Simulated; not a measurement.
A 12-atom cell of SiO2 (Ima2) from a materials database was put through the program (plane waves). The starting cell comes from a relaxation with PBE.

Starting structure:
```xyz
12
Lattice="-4.9551 4.3166 2.5804 4.9551 -4.3166 2.5804 4.9551 4.3166 -2.5804" Properties=species:S:1:pos:R:3 pbc="T T T"
Si    0.9120    3.0191    2.5822
Si    4.0431    1.2974    0.0018
Si    4.0431    3.0191    2.5822
Si    0.9120    1.2974    0.0018
O     0.5762    1.8566    3.6727
O     0.0000    0.0000    0.3056
O     0.5762    2.4600    1.0923
O     4.3789    2.4600    1.0923
O     2.4775    0.8597    0.1146
O     2.4775    3.4569    2.6950
O     4.9551    0.0000    0.3056
O    -0.5762    6.1732    1.0923
```

Main lines of the log:
```
Functional definition: PBEsol
Crystal: 12 atoms, lattice volume = 220.770 Å³
Basis set: ecut = 420 eV, 4315 PW (Γ)
Bands: 44, of which v1, the nominal top of the filled ones, is band 32 counted from 1 (31 counted from 0)
Symmetry: 4 space group operations
Space group: Ima2 (ITA 46)
k-points: 46 of 216 (time reversal used)
preconditioner: auto → Resta (q_TF=auto, 2.220 Å⁻¹)  ε∞=2.5  [insulator: Δε(μ)=5.542 eV  σ=0.020 eV  ℏωp=20.0 eV]
SCF 1 converged in 7 iterations: F = -6986.394326 eV  dr2 = 2.94e-8
relax step 1: F+E_penalty+E_count = -6986.39432573 eV  max|allowed force component| = 1.160e-1 eV/Å  Δτ_max = 0.0000 Å  P = -1.737 GPa  Ω = 220.770 Å³
SCF 2 converged in 4 iterations: F = -6986.409673 eV  dr2 = 1.07e-6
relax step 2: F+E_penalty+E_count = -6986.40967348 eV  max|allowed force component| = 6.984e-2 eV/Å  Δτ_max = 0.0012 Å  P = -0.911 GPa  Ω = 219.334 Å³
SCF 3 converged in 5 iterations: F = -6986.418240 eV  dr2 = 5.96e-8
relax step 3: F+E_penalty+E_count = -6986.41824012 eV  max|allowed force component| = 1.271e-2 eV/Å  Δτ_max = 0.0014 Å  P = +0.013 GPa  Ω = 217.791 Å³
SCF 4 converged in 6 iterations: F = -6986.418695 eV  dr2 = 8.41e-10
relax step 4: F+E_penalty+E_count = -6986.41869538 eV  max|allowed force component| = 6.343e-3 eV/Å  Δτ_max = 0.0037 Å  P = +0.011 GPa  Ω = 217.659 Å³
SCF 5 converged in 6 iterations: F = -6986.419029 eV  dr2 = 6.99e-10
relax step 5: F+E_penalty+E_count = -6986.41902868 eV  max|allowed force component| = 8.172e-4 eV/Å  Δτ_max = 0.0028 Å  P = -0.001 GPa  Ω = 217.549 Å³
SCF 6 converged in 5 iterations: F = -6986.410765 eV  dr2 = 6.91e-11
relax step 6: F+E_penalty+E_count = -6986.41076533 eV  max|allowed force component| = 7.847e-4 eV/Å  Δτ_max = 0.0000 Å  P = -0.073 GPa  Ω = 217.549 Å³  (SCF on a basis re-selected at this cell)
SCF 7 converged in 6 iterations: F = -6986.412174 eV  dr2 = 5.65e-9
relax step 7: F+E_penalty+E_count = -6986.41217382 eV  max|allowed force component| = 6.941e-3 eV/Å  Δτ_max = 0.0068 Å  P = -0.009 GPa  Ω = 217.092 Å³
SCF 8 converged in 6 iterations: F = -6986.412449 eV  dr2 = 2.62e-9
relax step 8: F+E_penalty+E_count = -6986.41244884 eV  max|allowed force component| = 1.133e-3 eV/Å  Δτ_max = 0.0041 Å  P = -0.000 GPa  Ω = 217.000 Å³
SCF 9 converged in 5 iterations: F = -6986.410804 eV  dr2 = 1.73e-11
relax step 9: F+E_penalty+E_count = -6986.41080413 eV  max|allowed force component| = 1.165e-3 eV/Å  Δτ_max = 0.0000 Å  P = -0.007 GPa  Ω = 217.000 Å³  (SCF on a basis re-selected at this cell)
Free energy (F): -6986.410804 eV
Fermi energy:    2.250345 eV
--- Forces (eV/Å), atoms counted from 1 ---
  atom   1  Si      0.00029      0.00006      0.00004
  atom   2  Si    -0.00029    -0.00006      0.00004
  atom   3  Si    -0.00029      0.00006      0.00004
  atom   4  Si      0.00029    -0.00006      0.00004
  atom   5  O     -0.00019    -0.00004    -0.00054
  atom   6  O       0.00000      0.00000      0.00066
  atom   7  O     -0.00019      0.00004    -0.00054
  atom   8  O       0.00019      0.00004    -0.00054
  atom   9  O       0.00000    -0.00117      0.00033
  atom  10  O       0.00000      0.00117      0.00033
  atom  11  O       0.00000      0.00000      0.00066
  atom  12  O       0.00019    -0.00004    -0.00054
--- Stress (GPa, compression-positive) ---
       -0.008892       0.000000       0.000000
        0.000000      -0.005041       0.000000
        0.000000       0.000000      -0.007157
  P = ⅓ Tr σ = -0.0070 GPa (-0.070 kbar)
--- Relaxed structure (7 steps of the walk, 7 accepted, 2 SCFs on fresh bases) ---
  F+E_penalty+E_count = -6986.41080413 eV   max|allowed force component| = 1.165e-3 eV/Å
  cell:  # Å, volume = 217.0004 Å³
    - [-4.934667, 4.289622, 2.562853]
    - [4.934667, -4.289622, 2.562853]
    - [4.934667, 4.289622, -2.562853]
  atoms:
    - { symbol: Si, position: [0.850086, 0.592460, 0.441861] }
    - { symbol: Si, position: [0.150599, 0.408225, 0.558139] }
    - { symbol: Si, position: [0.850086, 0.908225, 0.757625] }
    - { symbol: Si, position: [0.150599, 0.092460, 0.242375] }
    - { symbol: O, position: [0.923210, 0.768100, 0.271758] }
    - { symbol: O, position: [0.061730, 0.061730, 0.000000] }
    - { symbol: O, position: [0.496342, 0.268100, 0.344889] }
    - { symbol: O, position: [0.496342, 0.651453, 0.728242] }
    - { symbol: O, position: [0.122988, 0.273452, 0.349536] }
    - { symbol: O, position: [0.923917, 0.773452, 0.650464] }
    - { symbol: O, position: [0.061730, 0.561730, 0.500000] }
    - { symbol: O, position: [0.923210, 0.151453, 0.655111] }
```

Question: What input produced it? Give the YAML.

Answer:
```yaml
crystal:
  # lattice and atoms as above
kpoints:
  mp_grid: { grid: [6, 6, 6] }
hamiltonian:
  xc: pbesol
scf:
  occupations: { method: fermi_dirac, width: 0.02 }
relax:
  f_tol: 0.005
  cell: {}
```
The relax steps with a changing cell volume need the relax block with cell. Keys that aren't typed take their defaults; thresholds and the kind of smearing can't be read off these lines.

It took 44 s on 1 × NVIDIA H100 80GB HBM3 with 2 threads of AMD EPYC 7R13 Processor (Zen 3), with other jobs on the host, load about 1.8 per core; peak host memory 1.3 GiB.

Calculated for a static, non-magnetic cell.
